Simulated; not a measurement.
**Sr2CuO3 (Immm): equation of state**

One table from this session's results is given with a row withheld; the runs are named, their logs left out.

Method: DFT PBE+U (U_eff = 4 eV on Cu 3d), scalar-relativistic, plane waves, PAW.

These runs use a low cutoff (300 eV) and a coarse mesh on purpose, to show what cheap settings give: their numbers aren't properties of the material.

## The system as given

Symmetry: Immm, No. 71, orthorhombic system. The conventional cell has a = 3.527 Å, b = 3.958 Å, c = 12.748 Å, α = 90.00°, β = 90.00°, γ = 90.00°. Sr (site symmetry mm2) is surrounded by 7 O at 2.51 to 2.65 Å. Cu (site symmetry mmm) is surrounded by 4 O at 1.98 to 1.99 Å. O (site symmetry mm2) is surrounded by 1 Cu at 1.99 Å and 5 Sr at 2.51 to 2.65 Å. Around O (site symmetry mmm) lie 2 Cu at 1.98 Å and 4 Sr at 2.57 Å.

Coordinates:

```cif
data_structure
_symmetry_space_group_name_H-M 'P 1'
_symmetry_Int_Tables_number 1
_cell_length_a 6.9030
_cell_length_b 6.9030
_cell_length_c 5.3015
_cell_angle_alpha 92.526
_cell_angle_beta 92.526
_cell_angle_gamma 134.835
_cell_volume 177.96
loop_
_atom_site_label
_atom_site_type_symbol
_atom_site_fract_x
_atom_site_fract_y
_atom_site_fract_z
_atom_site_occupancy
Sr1 Sr 0.39706 0.10294 0.25000 1
Sr2 Sr 0.10294 0.39706 0.25000 1
Cu1 Cu 0.75000 0.75000 0.25000 1
O1 O 0.59426 0.90574 0.25000 1
O2 O 0.90574 0.59426 0.25000 1
O3 O 0.00000 0.00000 0.00000 1
Sr3 Sr 0.89706 0.60294 0.75000 1
Sr4 Sr 0.60294 0.89706 0.75000 1
Cu2 Cu 0.25000 0.25000 0.75000 1
O4 O 0.09426 0.40574 0.75000 1
O5 O 0.40574 0.09426 0.75000 1
O6 O 0.50000 0.50000 0.50000 1
```

This cell comes from an earlier session at PBE+U (U_eff = 4 eV on Cu 3d): 14.830 Å³/atom at 0.01 GPa, on a 4×4×4 mesh. The large moments point both ways and cancel.

Volume factors to run: 0.980, 1.020, 0.960, 1.040.

Set-up of the first run:

input.yaml

```yaml
crystal:
  lattice:
    - [1.751769464, -1.9657772456, 6.3310018368]
    - [1.751769464, -1.9657772456, -6.3310018368]
    - [3.5033646238, 3.9313997538, 0.0]
  atoms:
    - { symbol: Sr, position: [0.3970567863, 0.1029432137, 0.25] }
    - { symbol: Sr, position: [0.1029432137, -0.6029432137, 0.25] }
    - { symbol: Cu, position: [-0.25, -0.25, 0.25], spin: 0.43 }
    - { symbol: O, position: [0.5942639424, -0.0942639424, 0.25] }
    - { symbol: O, position: [-0.0942639424, -0.4057360576, 0.25] }
    - { symbol: O, position: [1.94e-08, 1.94e-08, -2.56e-08] }
    - { symbol: Sr, position: [0.8970567906, 0.6029432094, 0.75] }
    - { symbol: Sr, position: [0.6029432094, -0.1029432094, 0.75] }
    - { symbol: Cu, position: [0.25, 0.25, 0.75], spin: -0.43 }
    - { symbol: O, position: [1.0942639554, 0.4057360446, 0.75] }
    - { symbol: O, position: [0.4057360446, 0.0942639554, 0.75] }
    - { symbol: O, position: [0.4999999806, 0.4999999806, 0.5000000256] }
basis:
  ecutwfc: 300
  ecutrho_ratio: 4
kpoints:
  mp_grid: { grid: [4, 4, 4] }
hamiltonian:
  xc: pbe
  hubbard:
    sites:
      - { species: Cu, l: d, u_eff: 4.0, starting_ns: start.occupation_matrices }
    ns_hold: { iters: 6 }
scf:
  occupations: { method: gaussian, width: 0.05 }
  lower_state_search: "off"
output:
  forces: true
  stress: true
  eigenvalues: true
  populations: true
magnetization:
  spin_polarized: true
relax:
  f_tol: 0.01
  max_steps: 40
  cell: { stress_tol: 0.1, fix: [volume] }
```

start.occupation_matrices holds the open shells' occupation matrices from the neighbouring geometry.

The run is started by

```sh
$ dft run input.yaml --threads 4 --pin off --max-ram 10240MiB --backend cpu --events-out ev --progress --plain --runs-dir out
```

Steps of the session up to this table: Volume × 0.980; At 1.020 of the relaxed volume; Volume × 0.960; Scaling the volume by 1.040.

One table of the session follows, with a row left open; its other results are not shown here.

It belongs to the step «The fit». 

| volume (Å³/atom) | energy (meV/atom) | pressure (GPa) | gap (eV) |
| --- | --- | --- | --- |
| 14.237 | 6.74 | 4.22 | 0.98 |
| 14.534 | 0.56 | 2.00 | 0.98 |
| 14.830 | 0.00 | 0.01 | 0.97 |
| 15.127 | ? | ? | ? |
| 15.423 | 5.13 | -3.37 | 0.93 |

**Question.** Estimate the row for volume (Å³/atom) = 15.127.

Worked estimate for «energy (meV/atom)». A straight line through the neighbours (14.830, 0.00) and (15.423, 5.13) gives 0.00 + (5.13 − 0.00) × (15.127 − 14.830) / (15.423 − 14.830) = 2.57; a parabola fitted to 3 rows on both sides gives 1.53.

As computed: energy (meV/atom): 1.50; pressure (GPa): -1.79; gap (eV): 0.95. In «energy (meV/atom)» the line misses by +1.07 and the parabola by +0.03.

Caveats from the session: Warnings in the runs' records: cutoff below recommended, anti translation declined.

Timing: 5 of the runs behind this (inputs of 12 atoms) took 18 to 41 s of wall time each (median 26 s), on 4 threads of AMD EPYC 9R45 (Zen 5). The hosts were shared, and the program was a development build.
